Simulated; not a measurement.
## Zn2SeS: a faulty run and its cure

Intended: Zn2SeS, PBE, plane waves and PAW. The input:

```yaml
crystal:
  lattice:
    - [1.9537496344, 1.1279978773, 6.383653157]
    - [-1.9537496344, 1.1279978773, 6.383653157]
    - [0.0, -2.2559957547, 6.383653157]
  atoms:
    - { symbol: Zn, position: [0.00374386, 0.00374386, 0.00374386] }
    - { symbol: Zn, position: [0.49637739, 0.49637739, 0.49637739] }
    - { symbol: Se, position: [0.62452694, 0.62452694, 0.62452694] }
    - { symbol: S, position: [0.12535081, 0.12535081, 0.12535081] }
basis:
  ecutwfc: 420
kpoints:
  mp_grid: { grid: [9, 9, 9] }
hamiltonian:
  xc: pbe
scf:
  occupations: { method: fermi_dirac, width: 0.75 }
output:
  forces: true
  stress: true
  eigenvalues: true
```

From the log (HF is the Harris–Foulkes energy, dr2 the density residual in eV):

```text
band count auto-derived: 38 (N_el = 46.0; filled up to band 23; 28 by the electrons, moments and atoms)
Pseudopotential: Zn, paw, valence charge 12, recommended cutoff 420 eV (normal)
Pseudopotential: Se, paw, valence charge 16, recommended cutoff 420 eV (normal)
Pseudopotential: S, paw, valence charge 6, recommended cutoff 420 eV (normal)
Crystal: 4 atoms, lattice volume = 84.411 Å³
Basis set: ecut = 420 eV, 1701 PW (Γ), FFT grids on a1−a3, a2−a3, a3, exchange–correlation on 54×54×96 points (8 copies of the dense FFT grid, shifted against one another)
Bands: 38, of which v1, the nominal top of the filled ones, is band 23 counted from 1 (22 counted from 0)
Symmetry: 6 space group operations
Space group: R3m (ITA 160), of the structure as read, at distance tolerance 4.4e-5 Å
k-points: 85 of 729 (time reversal used)
Initial density: superposition of atomic densities, corrected by the library's trained network
SCF iter   1: HF=-13012.500318 eV  Δρ=3.38e-3  dr2=1.84e-2
SCF iter   2: HF=-13012.496078 eV  Δρ=1.66e-3  dr2=2.42e-3
SCF iter   3: HF=-13012.495671 eV  Δρ=1.29e-3  dr2=9.43e-4
SCF iter   4: HF=-13012.495248 eV  Δρ=1.62e-4  dr2=2.66e-5
SCF iter   5: HF=-13012.495278 eV  Δρ=5.33e-5  dr2=2.98e-6
SCF iter   6: HF=-13012.495277 eV  Δρ=1.56e-5  dr2=2.04e-7
SCF iter   7: F=-13012.495277 eV  HF=-13012.495277 eV  Δρ=4.48e-6  dr2=2.87e-8
SCF 1 converged in 7 iterations: F = -13012.495277 eV  dr2 = 2.87e-8
SCF converged after 7 iterations
Free energy (F): -13012.495277 eV
E sigma→0 (E₀):  -13011.887576 eV
Entropy (-TS):   -1.215402 eV (-303.851 meV/atom)
Fermi energy:    7.858101 eV
--- Forces (eV/Å), atoms counted from 1 ---
  atom   1  Zn     0.00000000    -0.00000000     0.14462788
  atom   2  Zn     0.00000000     0.00000000    -0.12773663
  atom   3  Se     0.00000000     0.00000000    -0.07289770
  atom   4  S      0.00000000    -0.00000000     0.05595554
--- Stress (GPa, compression-positive) ---
        3.439132       0.000000       0.000000
       -0.000000       3.439132      -0.000000
        0.000000      -0.000000       3.569220
  P = ⅓ Tr σ = 3.4825 GPa (34.825 kbar)
```

**Question.** What is the cause?
A. Lattice vectors converted from bohr twice
B. Too few SCF iterations allowed
C. No spin polarisation on a magnet
D. Starting moments far too small
E. A smearing wider than the gap allows

**Answer.** E. The width is not small against the gap, so it moves electrons across it. The cure is a narrow smearing or fixed occupations.

Mended input, as a difference:

```diff
 scf:
-  occupations: { method: fermi_dirac, width: 0.75 }
+  occupations: { method: gaussian, width: 0.02 }
```

Result of the mended run: a pressure of 2.27 GPa, a largest force of 0.040 eV/Å, a gap on the mesh of 1.49 eV. The faulty run's energy lay 78.3 meV per atom higher.

Cost: of two timed runs behind this (PBE single point; inputs of 4 atoms), the shorter took 13 s of wall time and the longer 14 s, on 2 threads (processor not recorded). The program was a development build.
